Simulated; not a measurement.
A calculation with the program of InTe (native input, Cartesian positions):

The input input.yaml:

```yaml
crystal:
  lattice:
    - [0.0, 3.1205309638, 3.1205309638]
    - [3.1205309638, 0.0, 3.1205309638]
    - [3.1205309638, 3.1205309638, 0.0]
  atoms:
    - { symbol: Te, spin: 0.501, spin_axis: [0.354, 0.354, 0.0], position_ang: [3.120530964, 3.120530964, 3.120530964] }
    - { symbol: In, position_ang: [0.0, 0.0, 0.0] }
hamiltonian:
  xc: rpbe
  pseudopotentials: { kind: nc_fr, accuracy: stringent }
magnetization:
  noncollinear: true
  spin_orbit: true
kpoints:
  mp_grid: { grid: [8, 8, 8] }
scf:
  occupations: { method: gaussian, width: 0.1 }
output:
  forces: true
  stress: true
  eigenvalues: true
```

Potentials or basis: PseudoDojo stringent (PBE files).

Run with:

```sh
$ dft run input.yaml --threads 1 --pin off --max-ram 2560MiB --backend cpu --events-out ev --progress --plain --runs-dir out
```

The cell isn't the ideal one: volume scaled by 1.04.

Q: Write the same calculation in another form: native input, structure typed inline.

A: As run:

input.yaml

```yaml
crystal:
  lattice:
    - [0.0, 3.1205309638, 3.1205309638]
    - [3.1205309638, 0.0, 3.1205309638]
    - [3.1205309638, 3.1205309638, 0.0]
  atoms:
    - { symbol: Te, position: [0.5, 0.5, 0.5], spin: 0.501, spin_axis: [0.354, 0.354, 0.0] }
    - { symbol: In, position: [0.0, 0.0, 0.0] }
hamiltonian:
  xc: rpbe
  pseudopotentials: { kind: nc_fr, accuracy: stringent }
magnetization:
  noncollinear: true
  spin_orbit: true
kpoints:
  mp_grid: { grid: [8, 8, 8] }
scf:
  occupations: { method: gaussian, width: 0.1 }
output:
  forces: true
  stress: true
  eigenvalues: true
```

Potentials or basis: PseudoDojo stringent (PBE files).

Command:

```console
$ dft run input.yaml --threads 1 --pin off --max-ram 2560MiB --backend cpu --events-out ev --progress --plain --runs-dir out
```

Both were run:

|  | native input, Cartesian positions | native input, structure typed inline |
| --- | --- | --- |
| Pressure | 2.8 GPa | 2.8 GPa |
| Band gap on the k mesh | none (metal or under the smearing width) | none (metal or under the smearing width) |
| Net moment | 0.00 μB per cell | 0.00 μB per cell |
| Absolute moment | 0.00 μB per cell | 0.00 μB per cell |

Keys that steer only the numerical path or the files written may differ.

Caveat: the potentials were made for another functional, which shifts forces and pressure; the starting moments weren't kept; the thresholds are loose for stress.

Of two timed runs behind this (RPBE single point with spin-orbit coupling; inputs of 2 atoms), the shorter took 2.9 min of wall time and the longer 3.1 min, on one thread of AMD EPYC 9R45 (Zen 5). The hosts were shared, and the program was a development build.
